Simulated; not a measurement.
**RbLaS2: energy and pressure over a range of volumes**

One table from this session's results is given with a row withheld; the runs are named, their logs left out.

Program: an electronic-structure code. Level of theory: DFT PBE, scalar-relativistic. These are calculated values, not measurements.

### Starting point

Symmetry: R-3m, No. 166, trigonal system. Conventional cell: a = 4.296 Å, b = 4.296 Å, c = 22.930 Å, α = 90.00°, β = 90.00°, γ = 120.00°. Rb (site symmetry -3m) has 6 S at 3.37 Å as nearest neighbours. Around La (site symmetry -3m) lie 6 S at 2.92 Å. Around S (site symmetry 3m) lie 3 La at 2.92 Å and 3 Rb at 3.37 Å.

Coordinates:

```cif
data_structure
_symmetry_space_group_name_H-M 'P 1'
_symmetry_Int_Tables_number 1
_cell_length_a 8.0357
_cell_length_b 8.0357
_cell_length_c 8.0357
_cell_angle_alpha 31.008
_cell_angle_beta 31.008
_cell_angle_gamma 31.008
_cell_volume 122.16
loop_
_atom_site_label
_atom_site_type_symbol
_atom_site_fract_x
_atom_site_fract_y
_atom_site_fract_z
_atom_site_occupancy
Rb1 Rb 0.00000 0.00000 0.00000 1
La1 La 0.50000 0.50000 0.50000 1
S1 S 0.23370 0.23370 0.23370 1
S2 S 0.76630 0.76630 0.76630 1
```

Atoms are numbered in the order of the input: Rb1, La2, S3, S4.

The first run:

input.yaml reads:

```yaml
crystal:
  lattice:
    - [2.1115872213, 1.2191254506, 7.5137570022]
    - [-2.1115872213, 1.2191254506, 7.5137570022]
    - [0.0, -2.4382509012, 7.5137570022]
  atoms:
    - { symbol: Rb, position: [0.0, 0.0, 0.0] }
    - { symbol: La, position: [0.5, 0.5, 0.5] }
    - { symbol: S, position: [0.2337, 0.2337, 0.2337] }
    - { symbol: S, position: [0.7663, 0.7663, 0.7663] }
kpoints:
  mp_grid: { grid: [7, 7, 7] }
scf:
  occupations: { method: fermi_dirac, width: 0.01 }
hamiltonian:
  xc: pbe
  pseudopotentials: { kind: all_electron, lapw: { basis_error: 0.0005 } }
output:
  forces: true
  stress: true
  eigenvalues: true
```

Command:

```
dft run input.yaml --threads 1 --pin off --max-ram 4096MiB --backend cpu --events-out ev --progress --plain --runs-dir out
```

Among the steps run: Volume × 0.95, LAPW; Volume × 0.95, PAW; Volume × 0.95, crystal datasets; Volume × 0.975, LAPW; Volume × 0.975, PAW; Volume × 1.025, LAPW; Volume × 1.025, PAW; Volume × 1.05, LAPW; Volume × 1.05, PAW; Volume × 1.05, crystal datasets.

One table of the session follows, with a row left open; its other results are not shown here.

```
          method  volume (Å³/atom)  F above the lowest (meV/atom)  gap on the k mesh (eV)  largest force (eV/Å)
            LAPW            29.014                              ?                       ?                     ?
            LAPW            29.777                            6.2                    2.65                 0.029
            LAPW            31.304                            0.0                    2.68                 0.198
            LAPW            32.068                            4.9                    2.69                 0.297
             PAW            29.014                           18.7                    2.63                 0.155
             PAW            29.777                            6.1                    2.65                 0.026
             PAW            31.304                            0.0                    2.68                 0.200
             PAW            32.068                            4.9                    2.69                 0.299
crystal datasets            29.014                              –                    2.63                 0.157
crystal datasets            32.068                              –                    2.69                 0.297
```

Q: Estimate the row for LAPW, 29.014 from the others.

As computed: F above the lowest (meV/atom): 18.8; gap on the k mesh (eV): 2.63; largest force (eV/Å): 0.157.

Limits of these values: Warnings in the runs' records: gradients without spin orbit, crystal datasets made.

Run times: 10 timed runs behind this (inputs of 4 atoms) took 8.3 to 42 s of wall time each (median 24 s), on one thread of Intel Xeon at 2.7 GHz. The hosts were shared, so the times are rough. The program was a development build.
